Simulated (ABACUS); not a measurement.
# CuCl under changes of volume

One of the cells (21.250 Å³/atom); the others are scaled copies at fixed shape and fractional positions:

```
CELL_PARAMETERS angstrom
3.91000 0.00000 0.00000
-1.95500 3.38616 0.00000
0.00000 0.00000 6.42000
ATOMIC_POSITIONS crystal
Cu 0.66667 0.33333 0.50000
Cu 0.33333 0.66667 0.00000
Cl 0.66667 0.33333 0.88500
Cl 0.33333 0.66667 0.38500
```

* Program: ABACUS 3.10.1
* Functional: PBEsol
* Potentials or basis: PseudoDojo NC SR 0.4.1 PBEsol standard
* Cutoff: 1252 eV
* Density cutoff: 5007 eV
* Basis: plane waves
* k mesh: 8 × 8 × 4
* Occupations: fermi-dirac, width 0.05 eV
* Spin: no spin polarisation

```tsv
volume (Å³/atom)	energy over the lowest point (meV/atom)	pressure (GPa)	gap on the mesh (eV)	largest force (eV/Å)
19.975	0.00	-3.8	0.43	0.079
20.400	11.02	-4.6	0.39	0.059
20.825	24.10	-5.3	0.36	0.041
21.250	38.94	-5.9	0.33	0.024
21.675	55.32	-6.5	0.31	0.009
22.100	73.01	-6.9	0.28	0.004
22.525	?	?	?	?
```

Task: What does the run at 22.525 Å³/atom give?

Result: Energy over the lowest point 91.83 meV/atom; pressure -7.3 GPa; gap on the mesh 0.26 eV; largest force 0.017 eV/Å.

Worked out: A Birch-Murnaghan fit of order 3 (a polynomial in V^(-2/3)) to the other rows has no minimum within the range. It gives 91.83 meV/atom at 22.525 Å³/atom, against the run's 91.83, and -dE/dV = -7.3 GPa, against -7.3. A straight line through the other rows of the gap, of slope -1.44 eV per unit of ln V (its deformation potential), extrapolates to 0.25 eV, against the run's 0.26.

Energies are extrapolated to zero smearing.

Time and hardware: 7 timed runs behind this (PBEsol equation of state; inputs of 4 atoms) took 32 to 35 s of wall time each (median 33 s), on 4 MPI ranks of AMD EPYC 7R43 (Zen 3). Launch command: `OMP_NUM_THREADS=1 mpirun -np 4 abacus > log`. The hosts were shared with other jobs.
